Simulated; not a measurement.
**TiPt: strain and displacement**

```
Ti Pt
1.0
     3.19200    0.00000    0.00000
     0.00000    3.19200    0.00000
     0.00000    0.00000    3.19200
Ti Pt
1 1
Direct
  0.50000 0.50000 0.50000
  0.00000 0.00000 0.00000
```

Atoms are numbered in the order listed.

The cell comes from COD entry 1523470, which wasn't checked; take it as a given geometry.

Spin–orbit coupling is left out, though it moves levels of the heavy atoms by tenths of an eV or more.

Level of theory: DFT, PBEsol, PAW with the program's default frozen-core files, scalar-relativistic.

The runs use a Γ-centred 10×10×10 k mesh, Fermi–Dirac smearing of 0.05 eV, cutoff 420 eV, no spin polarisation; the PAW files were made with PBE, and the program remakes their frozen cores for this functional.

The unchanged cell is at -8.77 GPa.

In a metal, stresses and small energies carry noise from the k mesh.

x, y and z are the Cartesian axes of the cell as listed; fractional coordinates follow a strain, and an engineering shear is twice the off-diagonal strain component.

Q: One change gave: energy change +0.6 meV/atom; stress change (xx, yy, zz, yz, xz, xy) 0.04, 0.04, 0.04, -0.44, -0.44, -0.44 GPa, compression positive. Which change was it?
A. equal xy, yz and zx engineering shear strains of -1 %
B. equal xy, yz and zx engineering shear strains of +1 %
C. equal xy, yz and zx engineering shear strains of +2 %
D. equal xy, yz and zx engineering shear strains of -2 %

A: B. For equal xy, yz and zx engineering shear strains of -2 %: energy change +2.8 meV/atom; stress change (xx, yy, zz, yz, xz, xy) 0.17, 0.17, 0.17, 1.04, 1.04, 1.04 GPa, compression positive. For equal xy, yz and zx engineering shear strains of -1 %: energy change +0.7 meV/atom; stress change (xx, yy, zz, yz, xz, xy) 0.04, 0.04, 0.04, 0.49, 0.49, 0.49 GPa, compression positive. For equal xy, yz and zx engineering shear strains of +2 %: energy change +2.4 meV/atom; stress change (xx, yy, zz, yz, xz, xy) 0.16, 0.16, 0.16, -0.86, -0.86, -0.86 GPa, compression positive.

Run times: 5 timed runs behind this (inputs of 2 atoms) needed 5.1 to 13 s of wall time each (median 6.3 s), on one thread of Arm Neoverse V2. Launch command: `dft run input.yaml --threads 1 --pin off --max-ram 3072MiB --backend cpu --events-out ev --progress --plain --runs-dir out`. The hosts were shared with other jobs. The program was a development build.
